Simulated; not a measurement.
# NbB2 (P6/mmm): settings compared

Aim: see how the results for NbB2 move with the level of theory and the settings. Levels: RPBE+D3(BJ), RPBE+D4, revPBE+D3(BJ), revPBE+D4, BLYP+D3(BJ). Tasks: relaxation of cell and atoms.

Program: an electronic-structure code. These are calculated values, not measurements. Logs are shortened: lines on timing, memory, paths and dates and some standing lists are left out, and cuts for length are marked.

## Step 1: The structure

The structure is hexagonal, space group P6/mmm (No. 191). Conventional cell: a = 3.086 Å, b = 3.086 Å, c = 3.306 Å, α = 90.00°, β = 90.00°, γ = 120.00°. Nb (site symmetry 6/mmm) has 12 B at 2.43 Å as nearest neighbours. B (site symmetry -6m2) has 3 B at 1.78 Å as nearest neighbours.

## Step 2: Relaxation of cell and atoms, RPBE+D3(BJ)

File input.yaml:

```yaml
crystal:
  lattice:
    - [3.086, 0.0, 0.0]
    - [-1.543, 2.6725543961, 0.0]
    - [0.0, 0.0, 3.306]
  atoms:
    - { symbol: Nb, position: [0.0, 0.0, 0.0] }
    - { symbol: B, position: [0.6666666667, 0.3333333333, 0.5] }
    - { symbol: B, position: [0.3333333333, 0.6666666667, 0.5] }
hamiltonian:
  xc: rpbe
  pseudopotentials: { kind: paw }
  dispersion: d3bj
kpoints:
  mp_grid: { grid: [10, 10, 8] }
scf:
  occupations: { method: fermi_dirac, width: 0.05 }
output:
  forces: true
  stress: true
relax:
  f_tol: 0.01
  max_steps: 40
  cell: { stress_tol: 0.05 }
```

Potentials or basis: built-in PAW.

The run is started by

```
$ dft run input.yaml --threads 2 --pin off --max-ram 5632MiB --backend cpu --events-out ev --progress --plain --runs-dir out
```

Log:

```text
Warning: RAYON_NUM_THREADS=2 ignored (pool sized by the plan → 2); use --threads N
Engine: dft, x86_64-unknown-linux-gnu
Pseudopotentials: kind: paw
Pseudopotential: Nb, paw, valence charge 13, recommended cutoff 420 eV (normal), Nb.paw
Pseudopotential: B, paw, valence charge 3, recommended cutoff 420 eV (normal), B.paw
Functional definition: RPBE
  parameter kappa = 0.804
  parameter beta = 0.06672455060314922
  exchange = rpbe_x(kappa = kappa, mu = beta*pi^2/3)
  correlation = pbe_c(beta = beta)
Crystal: 3 atoms, lattice volume = 27.266 Å³
Basis set: ecut = 420 eV, 551 PW (Γ), exchange–correlation on 48×48×48 points (8 copies of the dense FFT grid, shifted against one another)
Bands: 14, of which v1, the nominal top of the filled ones, is band 10 counted from 1 (9 counted from 0)
Symmetry: 24 space group operations
Space group: P6/mmm (ITA 191), of the structure as read, at distance tolerance 3.0e-5 Å
k-points: 70 of 800
Non-local potential: Nb, projectors of the file, l = 0: 3, l = 1: 2, l = 2: 2, l = 3: 1
Non-local potential: B, projectors of the file, l = 0: 2, l = 1: 2, l = 2: 1
PAW form: soft (Blöchl's): semilocal exchange-correlation on the pseudo side does not see the compensation charge
PAW frozen core: Nb, regenerated for the run's functional, and the local potential with it (the file was generated under x = pbe(κ = 0.804, μ = 0.2195149727645171), c = pbe(β = 0.06672455060314922))
PAW frozen core: B, regenerated for the run's functional, and the local potential with it (the file was generated under x = pbe(κ = 0.804, μ = 0.2195149727645171), c = pbe(β = 0.06672455060314922))
PAW one-centre angular grid: Nb, 590 points (default); XC on 64 Gauss nodes
PAW one-centre angular grid: B, 110 points (default); XC on 64 Gauss nodes
Initial density: superposition of atomic densities (neutral atoms: chi_scale 0, normalization atom), corrected by the library's trained network
Initial wavefunctions: pseudopotential atomic-orbital guess
Functional: x = rpbe, c = pbe(β = 0.06672455060314922)
SCF iter   1: F=—  HF=-4882.122338 eV  |F-HF|=—  |Δ(HF+E_count)|=         —  Δρ=2.94e-3  dr2=1.91e-3  ethr=1.77e-3  ⟨swp⟩=5.8  Hψ=5283  notcnv=0
preconditioner: auto → none  [metal: Δε(μ)=0.073 eV  Ē_g=9.453 eV  σ=0.050 eV  W_gap=0.34  n_scr=8 (ndim 8)  ℏωp=23.6 eV  f_vac=0.000  D(μ)=1.28/eV (n_scr^D=8)  sad-step TF]
SCF iter   2: F=—  HF=-4882.121881 eV  |F-HF|=—  |Δ(HF+E_count)|=   4.57e-4  Δρ=1.82e-3  dr2=9.02e-4  ethr=1.00e-5  ⟨swp⟩=1.3  Hψ=1634  notcnv=0
SCF iter   3: F=—  HF=-4882.121680 eV  |F-HF|=—  |Δ(HF+E_count)|=   2.01e-4  Δρ=3.88e-4  dr2=2.58e-5  ethr=4.75e-6  ⟨swp⟩=2.0  Hψ=1302  notcnv=0
SCF iter   4: F=—  HF=-4882.121671 eV  |F-HF|=—  |Δ(HF+E_count)|=   9.64e-6  Δρ=9.45e-5  dr2=1.27e-6  ethr=1.36e-7  ⟨swp⟩=2.0  Hψ=1614  notcnv=0
SCF iter   5: F=—  HF=-4882.121671 eV  |F-HF|=—  |Δ(HF+E_count)|=   1.14e-8  Δρ=2.69e-5  dr2=1.28e-7  ethr=6.70e-9  ⟨swp⟩=2.7  Hψ=1631  notcnv=0
SCF iter   6: F=-4882.121671 eV  HF=-4882.121671 eV  |F-HF|=7.68e-9  |Δ(HF+E_count)|=   4.76e-8  Δρ=8.28e-6  dr2=1.07e-8  ethr=5.26e-10  ⟨swp⟩=4.0  Hψ=2902  notcnv=0
SCF 1 converged in 6 iterations: F = -4882.121671 eV  dr2 = 1.07e-8
relax step   1: F+E_penalty+E_count = -4882.12167075 eV  Δ(F+E_penalty+E_count) = +0.000e0 eV  max|allowed force component| = 2.899e-16 eV/Å  Δτ_max = 0.0000 Å  P = -32.406 GPa  Ω = 27.266 Å³  (6 SCF iters, dr2 threshold 1.00e-7 eV, accepted)
Crystal: 3 atoms, lattice volume = 24.529 Å³
Basis set: ecut = 420 eV, 467 PW (Γ), exchange–correlation on 48×48×48 points (8 copies of the dense FFT grid, shifted against one another)
Initial density: handed on by an earlier stage of this run
Initial wavefunctions: those handed on with the density
iter 1 solved again at ethr=9.20e-4 eV; its pass at ethr=3.10e-3 eV (dr2=1.75e-1 eV) is discarded
SCF iter   1: F=—  HF=-4882.469100 eV  |F-HF|=—  |Δ(HF+E_count)|=         —  Δρ=2.01e-2  dr2=1.76e-1  ethr=9.20e-4  ⟨swp⟩=1.0  Hψ=6544  notcnv=0
preconditioner: auto → none  [metal: Δε(μ)=0.036 eV  Ē_g=10.476 eV  σ=0.050 eV  W_gap=0.17  n_scr=8 (ndim 8)  ℏωp=24.9 eV  f_vac=0.000  D(μ)=1.01/eV (n_scr^D=8)]
SCF iter   2: F=—  HF=-4882.427257 eV  |F-HF|=—  |Δ(HF+E_count)|=   4.18e-2  Δρ=8.23e-3  dr2=2.66e-2  ethr=9.20e-4  ⟨swp⟩=2.2  Hψ=1419  notcnv=0
[... 64 lines left out ...]
Crystal: 3 atoms, lattice volume = 24.551 Å³
iter 1 solved again at ethr=1.12e-8 eV; its pass at ethr=3.10e-3 eV (dr2=2.13e-6 eV) is discarded
SCF iter   1: F=—  HF=-4882.421092 eV  |F-HF|=—  |Δ(HF+E_count)|=         —  Δρ=6.85e-5  dr2=2.04e-6  ethr=1.12e-8  ⟨swp⟩=1.0  Hψ=5283  notcnv=0
preconditioner: auto → none  [metal: Δε(μ)=0.007 eV  Ē_g=10.335 eV  σ=0.050 eV  W_gap=0.04  n_scr=8 (ndim 8)  ℏωp=24.9 eV  f_vac=0.000  D(μ)=1.16/eV (n_scr^D=8)]
SCF iter   2: F=—  HF=-4882.421097 eV  |F-HF|=—  |Δ(HF+E_count)|=   5.13e-6  Δρ=2.86e-5  dr2=3.29e-7  ethr=1.07e-8  ⟨swp⟩=1.3  Hψ=1063  notcnv=0
iter 3 did not close the SCF: its close was put off for the readings that it lacked (scf_convergence_deferred on its scf_iter line)
SCF iter   3: F=-4882.421097 eV  HF=-4882.421097 eV  |F-HF|=9.42e-10  |Δ(HF+E_count)|=   9.37e-8  Δρ=3.20e-6  dr2=2.12e-9  ethr=1.73e-9  ⟨swp⟩=2.2  Hψ=1266  notcnv=0
iter 4 did not close the SCF: its close was put off for the readings that it lacked (scf_convergence_deferred on its scf_iter line)
SCF iter   4: F=-4882.421097 eV  HF=-4882.421097 eV  |F-HF|=1.64e-11  |Δ(HF+E_count)|=  2.16e-10  Δρ=7.07e-7  dr2=4.54e-11  ethr=1.11e-11  ⟨swp⟩=2.5  Hψ=1481  notcnv=0
iter 5 did not close the SCF: its close was put off for the readings that it lacked (scf_convergence_deferred on its scf_iter line)
SCF iter   5: F=-4882.421097 eV  HF=-4882.421097 eV  |F-HF|=9.09e-13  |Δ(HF+E_count)|=  2.64e-11  Δρ=1.00e-7  dr2=1.80e-12  ethr=1.00e-12  ⟨swp⟩=1.0  Hψ=998  notcnv=0
SCF iter   6: F=-4882.421097 eV  HF=-4882.421097 eV  |F-HF|=0.00e0  |Δ(HF+E_count)|=  9.09e-13  Δρ=2.15e-8  dr2=3.30e-14  ethr=1.00e-12  ⟨swp⟩=1.0  Hψ=2240  notcnv=0
SCF 7 converged in 6 iterations: F = -4882.421097 eV  dr2 = 3.30e-14
relax step   7: F+E_penalty+E_count = -4882.42109680 eV  Δ(F+E_penalty+E_count) = -1.379e-5 eV  max|allowed force component| = 1.419e-16 eV/Å  Δτ_max = 0.0000 Å  P = +0.001 GPa  Ω = 24.551 Å³  energy of the carried Pulay correction = +1.087e-5 eV  (6 SCF iters, dr2 threshold 3.78e-8 eV, accepted)
iter 1 solved again at ethr=2.69e-8 eV; its pass at ethr=3.10e-3 eV (dr2=5.12e-6 eV) is discarded
SCF iter   1: F=—  HF=-4882.421082 eV  |F-HF|=—  |Δ(HF+E_count)|=         —  Δρ=1.34e-6  dr2=6.67e-11  ethr=2.69e-8  ⟨swp⟩=3.1  Hψ=8018  notcnv=0
eigensolver tolerance schedule: the retry pair's looser diagonalisation over-reported the residual by 76769.91 of it (diagonalisation noise at 2.00 of the residual, at the tolerance the schedule requests for it); recorded, not acted on — ethr = c·dr2/N_el stays at c = 1.0e-1
preconditioner: auto → none  [metal: Δε(μ)=0.008 eV  Ē_g=10.335 eV  σ=0.050 eV  W_gap=0.04  n_scr=8 (ndim 8)  ℏωp=24.9 eV  f_vac=0.000  D(μ)=1.16/eV (n_scr^D=8)]
SCF iter   2: F=—  HF=-4882.421086 eV  |F-HF|=—  |Δ(HF+E_count)|=   4.32e-6  Δρ=6.79e-7  dr2=1.90e-11  ethr=1.00e-12  ⟨swp⟩=2.9  Hψ=2052  notcnv=0
iter 3 did not close the SCF: its close was put off for the readings that it lacked (scf_convergence_deferred on its scf_iter line)
SCF iter   3: F=-4882.421086 eV  HF=-4882.421086 eV  |F-HF|=9.09e-12  |Δ(HF+E_count)|=  4.00e-11  Δρ=3.03e-7  dr2=2.80e-12  ethr=1.00e-12  ⟨swp⟩=1.0  Hψ=980  notcnv=0
iter 4 did not close the SCF: its close was put off for the readings that it lacked (scf_convergence_deferred on its scf_iter line)
SCF iter   4: F=-4882.421086 eV  HF=-4882.421086 eV  |F-HF|=9.09e-13  |Δ(HF+E_count)|=  9.09e-12  Δρ=1.17e-8  dr2=2.68e-14  ethr=1.00e-12  ⟨swp⟩=1.0  Hψ=980  notcnv=0
iter 5 did not close the SCF: its close was put off for the readings that it lacked (scf_convergence_deferred on its scf_iter line)
SCF iter   5: F=-4882.421086 eV  HF=-4882.421086 eV  |F-HF|=0.00e0  |Δ(HF+E_count)|=    0.00e0  Δρ=4.39e-9  dr2=3.03e-15  ethr=1.00e-12  ⟨swp⟩=1.0  Hψ=980  notcnv=0
iter 6 did not close the SCF: its close was put off for the readings that it lacked (scf_convergence_deferred on its scf_iter line)
SCF iter   6: F=-4882.421086 eV  HF=-4882.421086 eV  |F-HF|=9.09e-13  |Δ(HF+E_count)|=  9.09e-13  Δρ=1.29e-9  dr2=5.74e-16  ethr=1.00e-12  ⟨swp⟩=1.0  Hψ=980  notcnv=0
SCF iter   7: F=-4882.421086 eV  HF=-4882.421086 eV  |F-HF|=0.00e0  |Δ(HF+E_count)|=  9.09e-13  Δρ=5.44e-10  dr2=7.67e-17  ethr=1.00e-12  ⟨swp⟩=1.9  Hψ=2378  notcnv=0
SCF 8 converged in 7 iterations: F = -4882.421086 eV  dr2 = 7.67e-17
relax step   8: F+E_penalty+E_count = -4882.42108640 eV  Δ(F+E_penalty+E_count) = +1.040e-5 eV  max|allowed force component| = 3.701e-17 eV/Å  Δτ_max = 0.0000 Å  P = +0.001 GPa  Ω = 24.551 Å³  stress off target by 8.78e-4 GPa  SCF on the basis re-selected at this cell (its energy is not comparable with the rows above)  (7 SCF iters)
basis re-selected at this cell: Δ(F+E_penalty+E_count) = +1.040e-5 eV, ΔP = -0.000 GPa vs the last step (what re-selecting the basis moved, of the pressure what is left beyond the Pulay correction that the steps carried, after the strain that the cell walked since its last selection, with what the two solves' SCF thresholds leave and, on support functions, any second-order correction that the steps lacked; it is no measure of the basis error at this ecutwfc). This SCF's stress stands 8.78e-4 GPa from its target on what of the cell is left free (relax.cell.stress_tol is 5.00e-2 GPa) and its largest allowed force component is 3.70e-17 eV/Å (relax.f_tol is 1.00e-2 eV/Å): within both
SCF converged after 7 iterations
Free energy (F): -4882.421086 eV
Harris-Foulkes:  -4882.421086 eV  (|F-HF|=0.00e0)
Internal energy: -4882.412018 eV  (E = F + TS)
E sigma→0 (E₀):  -4882.416552 eV
Entropy (-TS):   -0.009069 eV (-3.023 meV/atom)
Fermi energy:    21.011639 eV
--- Per-component energies (eV) ---
  E_band       = 25.085082
  E_kinetic    = 510.645788
  E_local      = -632.305136  (includes V_loc(G=0)·N_el)
  E_nonlocal   = 139.998992
  E_hartree    = 208.740759
  E_xc         = -247.119999
  E_vxc        = -298.749066  (∫ρ·V_xc dr)
  E_paw        = -3239.718459  (= ΣΔE_a)
  E_vpaw       = -111.987014  (= ΣTr[D̂ρ^β])
  E_aug_tail   = 0.000000  (compensation charges beyond the density's cutoff)
  E_ewald      = -1614.945671
  E_disp       = -7.601215  (pairwise vdW)
  E_core_change = -0.107078  (= ΣΔE_core)
  E_smearing   = -0.009069  (= −TS)
  E_closure    = 0.000000  (closes the sum)
  Σ components = -4882.421086   (vs F -4882.421086, Δ=0.00e0)
--- Forces (eV/Å), atoms counted from 1 ---
  atom   1  Nb     0.00000000     0.00000000     0.00000000
  atom   2  B     -0.00000000    -0.00000000     0.00000000
  atom   3  B      0.00000000    -0.00000000    -0.00000000
  max |Σ_I F_I| component: 7.40e-17 eV/Å
--- Stress (GPa, compression-positive) ---
        0.000878       0.000000       0.000000
       -0.000000       0.000878      -0.000000
        0.000000      -0.000000       0.000755
  P = ⅓ Tr σ = 0.0008 GPa (0.008 kbar)
--- Relaxed structure (6 steps of the walk, 6 accepted, 2 SCFs on fresh bases) ---
  F+E_penalty+E_count = -4882.42108640 eV   max|allowed force component| = 3.701e-17 eV/Å   (the final SCF, on the basis selected at the relaxed cell)
  cell:  # Å, volume = 24.5509 Å³
    - [2.990064534662202, 2.57118551349127e-37, 9.215128880352711e-34]
    - [-1.495032267331101, 2.5894718459723634, -3.558987428803129e-18]
    - [5.6411843492871225e-34, -4.402534315799051e-18, 3.170847652602947]
  atoms:
    - { symbol: Nb, position: [3.3565902112235614e-34, 1.0183940509423424e-34, 1.8546030753437107e-68] }
    - { symbol: B, position: [0.6666666666666666, 0.33333333333333337, 0.5] }
    - { symbol: B, position: [0.33333333333333337, 0.6666666666666667, 0.5] }
```

It took 2.1 s on 2 threads of AMD EPYC 9R45 (Zen 5), shared host; peak memory 0.37 GiB.

Results:

- Free energy: -4882.4211 eV
- Relaxed volume: 8.18 Å³/atom
- Relaxed cell: a = 2.990 Å, b = 2.990 Å, c = 3.171 Å, α = 90.00°, β = 90.00°, γ = 120.00°
- Space group after relaxing (to 0.05 Å): P6/mmm (No. 191)
- Energy gained by relaxing: 99.8 meV/atom
- Ionic steps: 8
- Pressure after relaxing: 0.0 GPa

The path:
```tsv
step	energy change (eV)	largest force (eV/Å)	volume (Å³)
1	0.0000	0.0000	27.27
2	-0.2981	0.0000	24.53
3	-0.3016	0.0000	24.57
4	-0.3019	0.0000	24.56
5	-0.3019	0.0000	24.56
6	-0.2994	0.0000	24.56
7	-0.2994	0.0000	24.55
8	-0.2994	0.0000	24.55
```

Final structure:
```yaml
crystal:
  lattice:
    - [2.99006, 0.00000, 0.00000]
    - [-1.49503, 2.58947, 0.00000]
    - [0.00000, 0.00000, 3.17085]
  atoms:
    - { symbol: Nb, position: [0.00000, 0.00000, 0.00000] }
    - { symbol: B, position: [0.66667, 0.33333, 0.50000] }
    - { symbol: B, position: [0.33333, 0.66667, 0.50000] }
```

Caveat: the plane-wave basis is chosen anew once the cell has moved, so the energies of steps on either side of that aren't comparable; the PAW data sets come from PBE, with cores solved anew for the run's functional, which leaves a small shift of forces and pressure.

## Step 3: Relaxation of cell and atoms, RPBE+D4

input.yaml: that of step 2 with these lines changed.

```diff
@@ -12,3 +12,3 @@
   pseudopotentials: { kind: paw }
-  dispersion: d3bj
+  dispersion: d4
 kpoints:
```

Potentials or basis: built-in PAW.

The run is started by

```
$ dft run input.yaml --threads 2 --pin off --max-ram 5632MiB --backend cpu --events-out ev --progress --plain --runs-dir out
```

Wall time 2.1 s (2 threads of AMD EPYC 9R45 (Zen 5), shared host); peak memory 0.37 GiB.

It converged, with:

- Free energy: -4877.7268 eV
- Relaxed volume: 8.91 Å³/atom
- Relaxed cell: a = 3.080 Å, b = 3.080 Å, c = 3.252 Å, α = 90.00°, β = 90.00°, γ = 120.00°
- Space group after relaxing (to 0.05 Å): P6/mmm (No. 191)
- Energy gained by relaxing: 4.5 meV/atom
- Ionic steps: 5
- Pressure after relaxing: 0.0 GPa

Step by step:
```
step  energy change (eV)  largest force (eV/Å)  volume (Å³)
   1              0.0000                0.0000        27.27
   2             -0.0130                0.0000        26.58
   3             -0.0141                0.0000        26.73
   4             -0.0141                0.0000        26.72
   5             -0.0135                0.0000        26.72
```

Final structure:
```
Nb B
1.0
     3.07990    0.00000    0.00000
    -1.53995    2.66727    0.00000
     0.00000    0.00000    3.25212
Nb B
1 2
Direct
  0.00000 0.00000 0.00000
  0.66667 0.33333 0.50000
  0.33333 0.66667 0.50000
```

Caveat: the plane-wave basis is chosen anew once the cell has moved, so the energies of steps on either side of that aren't comparable; the PAW data sets come from PBE, with cores solved anew for the run's functional, which leaves a small shift of forces and pressure.

## Step 4: Relaxation of cell and atoms, revPBE+D3(BJ)

input.yaml: that of step 3 with these lines changed.

```diff
@@ -10,5 +10,5 @@
 hamiltonian:
-  xc: rpbe
+  xc: revpbe
   pseudopotentials: { kind: paw }
-  dispersion: d4
+  dispersion: d3bj
 kpoints:
```

The run is started by

```
$ dft run input.yaml --threads 2 --pin off --max-ram 5632MiB --backend cpu --events-out ev --progress --plain --runs-dir out
```

It took 1.4 s on 2 threads of AMD EPYC 9R45 (Zen 5), shared host; peak memory 0.37 GiB.

Results (log left out):

| Quantity | Value |
| --- | --- |
| Free energy | -4875.3969 eV |
| Relaxed volume | 8.89 Å³/atom |
| Relaxed cell | a = 3.068 Å, b = 3.068 Å, c = 3.273 Å, α = 90.00°, β = 90.00°, γ = 120.00° |
| Space group after relaxing (to 0.05 Å) | P6/mmm (No. 191) |
| Energy gained by relaxing | 4.1 meV/atom |
| Ionic steps | 5 |
| Pressure after relaxing | 0.0 GPa |

Step by step:
| step | energy change (eV) | largest force (eV/Å) | volume (Å³) |
| --- | --- | --- | --- |
| 1 | 0.0000 | 0.0000 | 27.27 |
| 2 | -0.0121 | 0.0000 | 26.58 |
| 3 | -0.0128 | 0.0000 | 26.68 |
| 4 | -0.0128 | 0.0000 | 26.68 |
| 5 | -0.0122 | 0.0000 | 26.68 |

Final structure:
```
CELL_PARAMETERS angstrom
3.06798 0.00000 0.00000
-1.53399 2.65695 0.00000
0.00000 0.00000 3.27301
ATOMIC_POSITIONS crystal
Nb 0.00000 0.00000 0.00000
B 0.66667 0.33333 0.50000
B 0.33333 0.66667 0.50000
```

Caveat: the plane-wave basis is chosen anew once the cell has moved, so the energies of steps on either side of that aren't comparable; the PAW data sets come from PBE, with cores solved anew for the run's functional, which leaves a small shift of forces and pressure.

(Continued in part 2 of 2.)
